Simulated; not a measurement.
## Notes on CoP

```
Co P
1.0
     5.67578    0.00000    0.00000
     0.00000    5.14560    0.00000
     0.00000    0.00000    3.32599
Co P
4 4
Direct
  0.20000 0.00500 0.25000
  0.80000 0.99500 0.75000
  0.70000 0.49500 0.75000
  0.30000 0.50500 0.25000
  0.57000 0.19000 0.25000
  0.43000 0.81000 0.75000
  0.07000 0.31000 0.75000
  0.93000 0.69000 0.25000
```

Level: r2SCAN, no spin polarisation; 500 eV; 5×5×8 Γ-centred mesh; cold occupations (width 0.0291 eV); the program, fixed geometry.

**Electronic structure.** It is a metal, with about 4.7 states/eV a cell as the mean within 0.25 eV of the Fermi level, mostly Co d (75 %) and P p (18 %).
**Formation energy.** -0.46 eV an atom against the elements' usual phases (free molecules for gases, crystals otherwise, with no correction for O₂ or N₂), so it is bound against them; other compounds may still compete. Relaxing would lower it.
**Charges.** Bader charges in e: Co +0.30, P -0.30. In the mean Co gives up most and P takes most.
**Stress.** The pressure is -14.0 GPa (compression positive), so with the atoms held at these fractions the cell would first shrink. The principal stresses -14.7, -14.0, -13.4 GPa differ, so its shape would change too.

Origin: a database entry at a rescaled volume. Caveats: no spin polarisation, so a magnetic state may lie lower; atoms or cell far from equilibrium.

Time and hardware: the run behind this (8 atoms in its input) took 89 s of wall time on one thread (processor not recorded). The program was a development build.
